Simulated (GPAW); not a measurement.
Crystal: SnPt.

```xyz
4
Lattice="4.1014 0.0000 0.0000 -2.0507 3.5519 0.0000 0.0000 0.0000 5.4405" Properties=species:S:1:pos:R:3 pbc="T T T"
Pt    0.0000    0.0000    2.7203
Pt    0.0000    0.0000    0.0000
Sn    2.0507    1.1840    4.0804
Sn    0.0000    2.3679    1.3601
```

* Program: GPAW 26.7.0
* Task: relaxation of cell and atoms
* Functional: PBE
* Dispersion: D4
* Potentials or basis: GPAW PAW data sets (gpaw-data 1.2.1)
* Cutoff: 600 eV
* Basis: pw
* k mesh: 5 × 5 × 3
* Occupations: fermi-dirac, width 0.05 eV
* Spin: no spin polarisation

At the start: pressure 2.9 GPa; volume 19.81 Å³/atom.

Where does the relaxation end?

Over 3 steps the energy falls by 3.5 meV/atom and the volume is 20.21 Å³/atom (+2.0 %); space group P6_3/mmc (No. 194, to 0.05 Å).

The path:
```csv
step,energy change (eV),largest force (eV/Å),pressure (GPa),volume (Å³)
1,0.0000,0.0003,2.93,79.26
2,-0.0050,0.0000,2.34,79.56
3,-0.0141,0.0001,0.07,80.83
```

Final structure:
```
Pt Sn
1.0
     4.12785    0.00000    0.00000
    -2.06393    3.57483    0.00000
     0.00000    0.00000    5.47794
Pt Sn
2 2
Direct
  0.00000 0.00000 0.50000
  0.00000 0.00000 0.00000
  0.66667 0.33333 0.75000
  0.33333 0.66667 0.25000
```

Caveat: the k mesh is coarse (spacing up to 0.38 Å⁻¹), so the values aren't converged; the real-space grid changes only in steps as the cell moves; pairwise dispersion overbinds metals, which lowers pressure and volume.

Run time: the PBE+D4 cell relaxation behind this (4 atoms in its input) needed 90 s of wall time on one thread of Arm Neoverse V1. The host was shared, so the time is rough.
